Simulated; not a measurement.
**PdPt under changes of volume**

One of the cells (15.117 Å³/atom); the others are scaled copies at fixed shape and fractional positions:

```xyz
2
Lattice="1.3834 0.7987 4.5604 -1.3834 0.7987 4.5604 0.0000 -1.5974 4.5604" Properties=species:S:1:pos:R:3 pbc="T T T"
Pt    0.0000    0.0000    6.8406
Pd    0.0000    0.0000    0.0000
```

The cell comes from a database or a generator and needn't be the stable form of this composition.

```yaml
Program: an electronic-structure code
Functional: r2SCAN
Potentials_or_basis: built-in PAW
Cutoff: "500 eV (not typed: the program's choice for these potentials)"
k_mesh: 11 × 11 × 11
Occupations: fermi-dirac, width 0.05 eV
Spin: no spin polarisation
```

```tsv
volume (Å³/atom)	energy over the lowest point (meV/atom)	pressure (GPa)
14.210	37.78	15.5
14.512	14.72	9.3
14.814	2.54	3.9
15.117	0.00	-0.9
15.419	5.95	-5.1
15.721	19.36	-8.8
16.024	?	?
```

Q: What does the run at 16.024 Å³/atom give?

A: Energy over the lowest point 39.30 meV/atom; pressure -12.0 GPa.

Worked out: A Birch-Murnaghan fit of order 3 (a polynomial in V^(-2/3)) to the other rows has its minimum at 15.05 Å³/atom with B0 = V·E''(V) = 230 GPa and B' = 5.3 at fixed shape and positions, which overstates the stiffness. It gives 39.43 meV/atom at 16.024 Å³/atom, against the run's 39.30, and -dE/dV = -12.2 GPa, against -12.0.

Energies are extrapolated to zero smearing.

Caveats: the PAW data sets come from PBE, with cores solved anew for the run's functional, which leaves a small shift of forces and pressure.

Cost: 7 timed runs behind this (r2SCAN single point; inputs of 2 atoms) took 10 to 15 s of wall time each (median 11 s), on one thread of Intel Xeon at 2.3 GHz. Launch command: `dft run input.yaml --threads 1 --pin off --max-ram 3584MiB --backend cpu --events-out ev --progress --plain --runs-dir out`. The hosts were shared, so the times are rough. The program was a development build.
